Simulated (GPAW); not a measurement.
Crystal: I.

```
I
1.0
     4.56978    0.00000    0.00000
     3.34520    2.98369    0.00000
     1.22458    0.23778    2.97420
I
1
Direct
  0.00000 0.00000 0.00000
```

| Quantity | Value |
| --- | --- |
| Program | GPAW 26.7.0 |
| Task | relaxation of cell and atoms |
| Functional | PBE |
| Dispersion | D3(BJ) |
| Potentials or basis | GPAW PAW data sets (gpaw-data 1.2.1) |
| Cutoff | 600 eV |
| Basis | pw |
| k mesh | 7 × 7 × 7 |
| Occupations | fermi-dirac, width 0.05 eV |
| Spin | no spin polarisation |

At the start: pressure -0.7 GPa; volume 40.55 Å³/atom.

Question: How do energy, volume and symmetry change on relaxing?

Answer: Over 6 steps the energy falls by 7.6 meV/atom and the volume is 37.76 Å³/atom (-6.9 %); space group Fmmm (No. 69, to 0.05 Å).

Step by step:
```
step  energy change (eV)  largest force (eV/Å)  pressure (GPa)  volume (Å³)
   1              0.0000                0.0000           -0.69        40.55
   2             -0.0013                0.0000           -0.51        40.25
   3             -0.0036                0.0000            0.07        39.25
   4             -0.0044                0.0000            0.15        38.96
   5             -0.0073                0.0000            0.31        37.68
   6             -0.0076                0.0000            0.13        37.76
```

Final structure:
```
I
1.0
     4.36209   -0.05032    0.05452
     3.16031    2.91464    0.08852
     1.20179    0.27018    2.95289
I
1
Direct
  0.00000 0.00000 0.00000
```

Caveat: the real-space grid changes only in steps as the cell moves; an odd number of electrons without spin polarisation forces a metal; a magnetic or distorted state may lie lower; pairwise dispersion overbinds metals, which lowers pressure and volume.

Timing: the PBE+D3(BJ) cell relaxation behind this needed 2.6 min on one thread of Arm Neoverse V2. The host was shared with other jobs, which can slow a run.
